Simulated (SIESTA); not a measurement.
Wanted: the native input for a SIESTA 5.4.2 run.

| Property | Result |
| --- | --- |
| Task | band structure |
| Functional | PBEsol |
| Potentials or basis | PseudoDojo 0.4 standard (PBEsol files) |
| Basis | DZP (energy shift 0.003 Ry; two zetas on semicore shells) |
| Grid cutoff | 800 Ry |
| Energy shift | 0.003 Ry |
| k mesh | 10 × 10 × 8 |
| Occupations | fermi-dirac, width 0.05 eV |
| Spin | no spin polarisation |

Crystal: TiO.

```
CELL_PARAMETERS angstrom
3.03100 0.00000 0.00000
-1.51550 2.62492 0.00000
0.00000 0.00000 3.23770
ATOMIC_POSITIONS crystal
Ti 0.66667 0.33333 0.00000
O 0.00000 0.00000 0.50000
```

One way to write it, as run:

TiO.fdf

```
SystemName                      TiO
SystemLabel                     TiO
NumberOfSpecies                 2
NumberOfAtoms                   2
%block ChemicalSpeciesLabel
  1  22 Ti
  2   8 O
%endblock ChemicalSpeciesLabel

LatticeConstant                 1.0 Ang
%block LatticeVectors
     3.0310000000     0.0000000000     0.0000000000
    -1.5155000000     2.6249229989     0.0000000000
     0.0000000000     0.0000000000     3.2377000000
%endblock LatticeVectors
AtomicCoordinatesFormat         Fractional
%block AtomicCoordinatesAndAtomicSpecies
     0.6666666667     0.3333333333     0.0000000000  1  Ti
     0.0000000000     0.0000000000     0.5000000000  2  O
%endblock AtomicCoordinatesAndAtomicSpecies

%block kgrid.MonkhorstPack
   10   0   0  0.0
    0  10   0  0.0
    0   0   8  0.0
%endblock kgrid.MonkhorstPack
XC.Functional                   GGA
XC.Authors                      PBEsol
PAO.BasisSize                   DZP
PAO.EnergyShift                 0.003 Ry
Mesh.Cutoff                     800 Ry
OccupationFunction              FD
ElectronicTemperature           0.05 eV
MaxSCFIterations                120
SCF.MustConverge                false
SCF.Mixer.Method                Pulay
SCF.Mixer.Weight                0.25
SCF.Mixer.History               8
SCF.DM.Tolerance                5.0e-05
SCF.H.Tolerance                 1.0e-03 eV
WriteForces                     true
Charge.Mulliken                 end
BandLinesScale                  ReciprocalLatticeVectors
%block BandLines
    1    0.000000   0.000000   0.000000  \Gamma
   10    0.500000   0.000000   0.000000  M
    6    0.333333   0.333333   0.000000  K
   12    0.000000   0.000000   0.000000  \Gamma
    8    0.000000   0.000000   0.500000  A
   10    0.500000   0.000000   0.500000  L
    6    0.333333   0.333333   0.500000  H
   12    0.000000   0.000000   0.500000  A
    1    0.500000   0.000000   0.500000  L
    8    0.500000   0.000000   0.000000  M
    1    0.333333   0.333333   0.000000  K
    8    0.333333   0.333333   0.500000  H
%endblock BandLines
%block PAO.Basis
  Ti 5
  n=3 0 2
    3.151 0.000
  n=4 0 2
    8.703 0.000
  n=3 1 2
    3.568 0.000
  n=4 1 1
    8.703
  n=3 2 2
    6.267 0.000
%endblock PAO.Basis
```

Potentials or basis: PseudoDojo 0.4 standard (PBEsol files), DZP (energy shift 0.003 Ry; two zetas on semicore shells).

Command:

```sh
$ siesta < TiO.fdf > TiO.out 2>&1
```

Results of the run:

* Pressure: -40.1 GPa
* Band gap on the k mesh: none (metal or under the smearing width)

Caveat: the pressure on the cell as given is tens of GPa; the basis of atomic orbitals isn't converged, which shifts pressures, moduli and gaps; semilocal functionals often make such compounds metallic where correlation or magnetic order opens a gap, which also shifts bond lengths.

Run time: 80 s on 1 thread of Intel(R) Xeon(R) Platinum 8375C CPU @ 2.90GHz (Ice Lake) (shared host), peak memory 0.31 GiB.
